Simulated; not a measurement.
# Silicon, diamond under PBE: how the plane-wave cutoff moves the result

Aim: find which plane-wave cutoff is enough for energy and pressure. The geometry was relaxed under PBE beforehand and stays fixed; 9 values are run, from 150 to 800 eV. Wanted are the values from which on the energy stays within 10 and 1 meV/atom, and the pressure within 0.5 GPa, of the last run. Within the series other settings stay, but some runs also write fields, which adds to their time. Spin polarisation is left out.

Computed with an electronic-structure code (DFT PBE, plane waves with PAW, scalar-relativistic, unless a step says otherwise).

**Experimental background.**

Silicon, diamond-cubic phase (Si-I, Fd-3m): measured properties

Q: What are the lattice dimensions?
A: X-ray diffraction at room temperature on 99.999% pure silicon compressed in helium gives a zero-pressure volume of 20.021 ± 0.001 Å³ per atom from a Vinet fit [2]. A Birch–Murnaghan fit to the same data gives about 0.01 Å³ less [2], so the choice of equation outweighs the quoted error. EXAFS on a reference crystal gives a Si–Si distance of 2.355 ± 0.003 Å [8]. A static calculation omits zero-point expansion, which enlarges the volume by roughly 0.5%; thermal expansion up to room temperature adds much less.

Q: How stiff is the crystal?
A: Phonon imaging of an undoped [100] platelet at ambient conditions gives C₁₁ = 165.7, C₁₂ = 63.9 and C₄₄ = 79.5 GPa, from a fit that leaves out the undetected fast transverse mode [6]. At 7.75 GPa the constants are 196.9, 104 and 80 GPa [6]. The ambient set implies a bulk modulus near 98 GPa, the usual value. The Vinet fit gives 101.5 ± 0.3 GPa with a pressure derivative of 3.43 ± 0.05 [2]; this derivative is unusually low (about 4.2 is usual), and since the two parameters are correlated, they are best used together. For the third-order combination C₁₁₁ + 2C₁₁₂, phonon imaging gives −1860 GPa, beside −1854 and −1729 GPa quoted from earlier experiments [6].

Q: What is the band gap?
A: The indirect optical gap is 1.1230 ± 0.0023 eV at 293 K, measured by transmittance on a non-irradiated, high-resistivity phosphorus-doped crystal [1]. It is the intercept of a straight line fitted to the square root of the absorption coefficient between 1.2 and 1.3 eV [1], so it still contains phonon and exciton energies. Electron–phonon coupling places the gap below that of a static lattice: zero-point motion lowers it by roughly 0.06 eV, and warming to room temperature by roughly another 0.05 eV.

Q: What other spectroscopic values are there?
A: Second-derivative ellipsometry at room temperature places the E₁ and E₂ critical points at 3.4 and 4.3 eV; the silicon wafer lay under a suboxide layer, and the source assigns both features to the wafer [4]. The refractive index, derived from reflectance, is 3.476 ± 0.014 at 1543 nm and 3.441 ± 0.025 at 2140 nm [3]. At 2504 and 3011 nm it is 3.31 and 3.30, each ± 0.16 [3]; this apparent drop lies within the error and should not be read as dispersion. The Raman line of a silicon substrate beneath ReS₂ lies at 520.7 cm⁻¹ at room temperature [5]. In photoemission from clean p-type Si(100), the Si 2p level lies 98.90 ± 0.05 eV below the valence-band edge, which was found by linear extrapolation [7].

Q: Up to what pressure does this phase persist?
A: On compression in helium at room temperature, diffraction peaks of the β-tin and Imma phases appear at 13.1 GPa, alongside those of the diamond phase [2]. This is an onset on loading, and the equilibrium transition pressure may be lower.

Sources

[1] "Influence of radiation damage on the absorption of near-infrared light in silicon" (2019, arXiv:1905.03874)
[2] "Quasi-hydrostatic equation of state of silicon up to 1 megabar at ambient temperature" (2019, doi:10.1038/s41598-019-51931-1)
[3] "Tunable Optical Coherence Tomography in the Infrared Range Using Visible Photons" (2017, arXiv:1710.02343)
[4] "Investigation of physical and electrical properties of a suboxide layer at Si/Si-hexafluoride interface" (2024, doi:10.1038/s41598-024-63377-1)
[5] "Raman vibrational spectra of bulk to monolayer ReS2 with lower symmetry" (2015, arXiv:1502.02835)
[6] "Equation of State, Stability, Anisotropy and Nonlinear Elasticity of Diamond-Cubic (ZB) Silicon by Phonon Imaging at High Pressure" (2010, arXiv:1007.2730)
[7] "Effects of Annealing Ambient on the Characteristics of LaAlO3 Films Grown by Atomic Layer Deposition" (2017, doi:10.1186/s11671-017-1889-z)
[8] "High resolution scanning tunnelling microscopy and extended x-ray-absorption fine structure study of the (533) silicide structure on Cu(001)" (2013, arXiv:1308.2076)

This is context; the session makes no direct comparison.

### 1 The structure to begin with

The structure is cubic, space group Fd-3m (No. 227). Conventional cell: a = 5.471 Å, b = 5.471 Å, c = 5.471 Å, α = 90.00°, β = 90.00°, γ = 90.00°. Around Si (site symmetry -43m) lie 4 Si at 2.37 Å.

As a file:

```cif
data_structure
_symmetry_space_group_name_H-M 'P 1'
_symmetry_Int_Tables_number 1
_cell_length_a 3.8686
_cell_length_b 3.8686
_cell_length_c 3.8686
_cell_angle_alpha 60.000
_cell_angle_beta 60.000
_cell_angle_gamma 60.000
_cell_volume 40.94
loop_
_atom_site_label
_atom_site_type_symbol
_atom_site_fract_x
_atom_site_fract_y
_atom_site_fract_z
_atom_site_occupancy
Si1 Si 0.50000 0.50000 0.50000 1
Si2 Si 0.75000 0.75000 0.75000 1
```

### 2 The usual settings first

Input file input.yaml:

```yaml
crystal:
  lattice:
    - [0.0, 2.7354874751, 2.7354874751]
    - [2.7354874751, 0.0, 2.7354874751]
    - [2.7354874751, 2.7354874751, 0.0]
  atoms:
    - { symbol: Si, position: [0.5, 0.5, 0.5] }
    - { symbol: Si, position: [0.75, 0.75, 0.75] }
hamiltonian:
  xc: pbe
  pseudopotentials:
    kind: paw
    paw:
      Si: "pseudopotentials/Si.paw"
basis:
  ecutwfc: 420
  fft_grid_basis: typed
kpoints:
  mp_grid: { grid: [9, 9, 9], shift: [0, 0, 0] }
magnetization:
  spin_polarized: false
scf:
  occupations: { method: fermi_dirac, width: 0.05 }
  lower_state_search: "off"
output:
  stress: true
```

Launch:

```sh
$ dft run input.yaml --threads 1 --pin off --max-ram 3584MiB --backend cpu --events-out ev --progress --plain --runs-dir out
```

Log, cut to the lines that bear on the results:

```text
[...]
Pseudopotentials: kind: paw
Pseudopotential: Si, paw, valence charge 4, recommended cutoff 420 eV (normal), <dir>
Functional definition: PBE
[...]
Crystal: 2 atoms, lattice volume = 40.939 Å³
Basis set: ecut = 420 eV, 821 PW (Γ)
Bands: 8, of which v1, the nominal top of the filled ones, is band 4 counted from 1 (3 counted from 0)
Symmetry: 48 space group operations
Space group: Fd-3m (ITA 227), of the structure as read, at distance tolerance 3.4e-5 Å
k-points: 35 of 729
[...]
SCF iter   1: F=—  HF=-1271.618324 eV  |F-HF|=—  |Δ(HF+E_count)|=         —  Δρ=1.29e-3  dr2=4.41e-4  ethr=1.77e-3  ⟨swp⟩=5.9  Hψ=2481  notcnv=0
[...]
SCF iter   6: F=-1271.618737 eV  HF=-1271.618737 eV  |F-HF|=6.82e-13  |Δ(HF+E_count)|=  2.11e-10  Δρ=8.34e-8  dr2=2.10e-12  ethr=1.29e-12  ⟨swp⟩=1.0  Hψ=841  notcnv=0
[...]
SCF converged after 6 iterations
Free energy (F): -1271.618737 eV
[...]
E sigma→0 (E₀):  -1271.618727 eV
Entropy (-TS):   -0.000019 eV (-0.009 meV/atom)
Fermi energy:    6.293573 eV
[...]
--- Stress (GPa, compression-positive) ---
       -0.034790       0.000000       0.000000
       -0.000000      -0.034790      -0.000000
       -0.000000      -0.000000      -0.034790
  P = ⅓ Tr σ = -0.0348 GPa (-0.348 kbar)
```

Run time: 1.4 s. Hardware: 1 thread of Intel Xeon Platinum 8259CL at 2.50GHz (Skylake/Cascade Lake), shared host; peak memory 0.46 GiB.

### 3 Run at 150 eV

The run at 150 eV.

Changes to input.yaml since step 2:

```diff
@@ -15,6 +15,6 @@
 basis:
-  ecutwfc: 420
+  ecutwfc: 150
   fft_grid_basis: typed
 kpoints:
-  mp_grid: { grid: [9, 9, 9], shift: [0, 0, 0] }
+  mp_grid: { grid: [10, 10, 10], shift: [0, 0, 0] }
 magnetization:
@@ -26 +26,5 @@
   stress: true
+  write_density: true
+  write_potential: true
+  elf: true
+  volumetric_format: npy
```

Launch:

```sh
$ dft run input.yaml --threads 1 --pin off --max-ram 3584MiB --backend cpu --events-out ev --progress --plain --runs-dir out
```

Log, cut to the lines that bear on the results:

```text
Warning: basis.ecutwfc = 150 eV is below the records' recommended 420 eV, and the density's cutoff is lower with it unless basis.ecutrho_ratio is high enough to keep the records' density cutoff: compare with a run at a higher cutoff
Warning: basis.ecutrho_ratio 4 (ecutrho = 600 eV, dense FFT grid 16×16×16): the grid does not resolve the core-correction charge of Si (measure 0.54 e/Å^2.5); warned from 0.08. The energy and each atom's force then go with where the atoms sit on the grid: on a 12-atom cubic HfO2 cell [...]
[... 3 set-up lines as earlier in the session ...]
[...]
Crystal: 2 atoms, lattice volume = 40.939 Å³
Basis set: ecut = 150 eV, 169 PW (Γ)
Bands: 8, of which v1, the nominal top of the filled ones, is band 4 counted from 1 (3 counted from 0)
[... 2 set-up lines as earlier in the session ...]
k-points: 47 of 1000
[...]
SCF iter   1: F=—  HF=-1271.054682 eV  |F-HF|=—  |Δ(HF+E_count)|=         —  Δρ=6.87e-3  dr2=6.03e-3  ethr=1.77e-3  ⟨swp⟩=6.0  Hψ=2914  notcnv=0
[...]
SCF iter   6: F=-1271.059268 eV  HF=-1271.059268 eV  |F-HF|=4.55e-12  |Δ(HF+E_count)|=  1.50e-10  Δρ=2.02e-7  dr2=8.59e-12  ethr=5.77e-11  ⟨swp⟩=4.0  Hψ=1669  notcnv=0
[...]
SCF converged after 6 iterations
Free energy (F): -1271.059268 eV
[...]
E sigma→0 (E₀):  -1271.059253 eV
Entropy (-TS):   -0.000028 eV (-0.014 meV/atom)
Fermi energy:    6.417218 eV
[...]
--- Stress (GPa, compression-positive) ---
        2.504340      -0.000000       0.000000
        0.000000       2.504340       0.000000
        0.000000       0.000000       2.504340
  P = ⅓ Tr σ = 2.5043 GPa (25.043 kbar)
--- Band table (eV; the first three rows and the last of 47) ---
  k-point 0: bands = ["-5.8041", "6.1578", "6.1578", "6.1578", "8.6825", "8.6825", "8.6825", "9.1418"]
[...]
```

Run time: 0.75 s. Hardware: 1 thread of Intel Xeon Platinum 8259CL at 2.50GHz (Skylake/Cascade Lake), shared host; peak memory 0.43 GiB.

### 4 Run at 200 eV

The run at 200 eV.

Changes to input.yaml since step 3:

```diff
@@ -15,3 +15,3 @@
 basis:
-  ecutwfc: 150
+  ecutwfc: 200
   fft_grid_basis: typed
@@ -26,5 +26 @@
   stress: true
-  write_density: true
-  write_potential: true
-  elf: true
-  volumetric_format: npy
```

Launch:

```sh
$ dft run input.yaml --threads 1 --pin off --max-ram 3584MiB --backend cpu --events-out ev --progress --plain --runs-dir out
```

Log, cut to the lines that bear on the results:

```text
Warning: basis.ecutwfc = 200 eV is below the records' recommended 420 eV, and the density's cutoff is lower with it unless basis.ecutrho_ratio is high enough to keep the records' density cutoff: compare with a run at a higher cutoff
Warning: basis.ecutrho_ratio 4 (ecutrho = 800 eV, dense FFT grid 18×18×18): the grid does not resolve the core-correction charge of Si (measure 0.22 e/Å^2.5); warned from 0.08. The energy and each atom's force then go with where the atoms sit on the grid: on a 12-atom cubic HfO2 cell [...]
[... 3 set-up lines as earlier in the session ...]
[...]
Crystal: 2 atoms, lattice volume = 40.939 Å³
Basis set: ecut = 200 eV, 259 PW (Γ)
Bands: 8, of which v1, the nominal top of the filled ones, is band 4 counted from 1 (3 counted from 0)
[... 2 set-up lines as earlier in the session ...]
k-points: 47 of 1000
[...]
SCF iter   1: F=—  HF=-1271.338725 eV  |F-HF|=—  |Δ(HF+E_count)|=         —  Δρ=3.66e-3  dr2=1.69e-3  ethr=1.77e-3  ⟨swp⟩=5.7  Hψ=3067  notcnv=0
[...]
SCF iter   6: F=-1271.341507 eV  HF=-1271.341507 eV  |F-HF|=4.77e-12  |Δ(HF+E_count)|=  4.15e-10  Δρ=7.27e-8  dr2=1.41e-12  ethr=9.21e-12  ⟨swp⟩=1.1  Hψ=1148  notcnv=0
[...]
SCF converged after 6 iterations
Free energy (F): -1271.341507 eV
[...]
E sigma→0 (E₀):  -1271.341498 eV
Entropy (-TS):   -0.000019 eV (-0.010 meV/atom)
Fermi energy:    6.339288 eV
[...]
--- Stress (GPa, compression-positive) ---
        1.989612       0.000000      -0.000000
        0.000000       1.989612      -0.000000
        0.000000       0.000000       1.989612
  P = ⅓ Tr σ = 1.9896 GPa (19.896 kbar)
```

Wall time 0.66 s (1 thread of Intel Xeon Platinum 8259CL at 2.50GHz (Skylake/Cascade Lake), shared host); peak memory 0.43 GiB.

### 5 Run at 250 eV

The run at 250 eV.

Changes to input.yaml since step 4:

```diff
@@ -15,3 +15,3 @@
 basis:
-  ecutwfc: 200
+  ecutwfc: 250
   fft_grid_basis: typed
```

Launch:

```sh
$ dft run input.yaml --threads 1 --pin off --max-ram 3584MiB --backend cpu --events-out ev --progress --plain --runs-dir out
```

Log, cut to the lines that bear on the results:

```text
Warning: basis.ecutwfc = 250 eV is below the records' recommended 420 eV, and the density's cutoff is lower with it unless basis.ecutrho_ratio is high enough to keep the records' density cutoff: compare with a run at a higher cutoff
[...]
[... 3 set-up lines as earlier in the session ...]
[...]
Crystal: 2 atoms, lattice volume = 40.939 Å³
Basis set: ecut = 250 eV, 339 PW (Γ)
Bands: 8, of which v1, the nominal top of the filled ones, is band 4 counted from 1 (3 counted from 0)
[... 2 set-up lines as earlier in the session ...]
k-points: 47 of 1000
[...]
SCF iter   1: F=—  HF=-1271.511039 eV  |F-HF|=—  |Δ(HF+E_count)|=         —  Δρ=2.13e-3  dr2=7.30e-4  ethr=1.77e-3  ⟨swp⟩=5.6  Hψ=3130  notcnv=0
[...]
SCF iter   6: F=-1271.512238 eV  HF=-1271.512238 eV  |F-HF|=0.00e0  |Δ(HF+E_count)|=  6.25e-11  Δρ=1.02e-7  dr2=2.15e-12  ethr=2.10e-12  ⟨swp⟩=1.0  Hψ=1130  notcnv=0
[...]
SCF converged after 6 iterations
Free energy (F): -1271.512238 eV
[...]
E sigma→0 (E₀):  -1271.512228 eV
Entropy (-TS):   -0.000019 eV (-0.009 meV/atom)
Fermi energy:    6.315791 eV
[...]
--- Stress (GPa, compression-positive) ---
        0.134846      -0.000000       0.000000
       -0.000000       0.134846      -0.000000
       -0.000000       0.000000       0.134846
  P = ⅓ Tr σ = 0.1348 GPa (1.348 kbar)
```

Run time: 0.8 s. Hardware: 1 thread of Intel Xeon Platinum 8259CL at 2.50GHz (Skylake/Cascade Lake), shared host; peak memory 0.44 GiB.

(Part 1 of 2 ends here.)
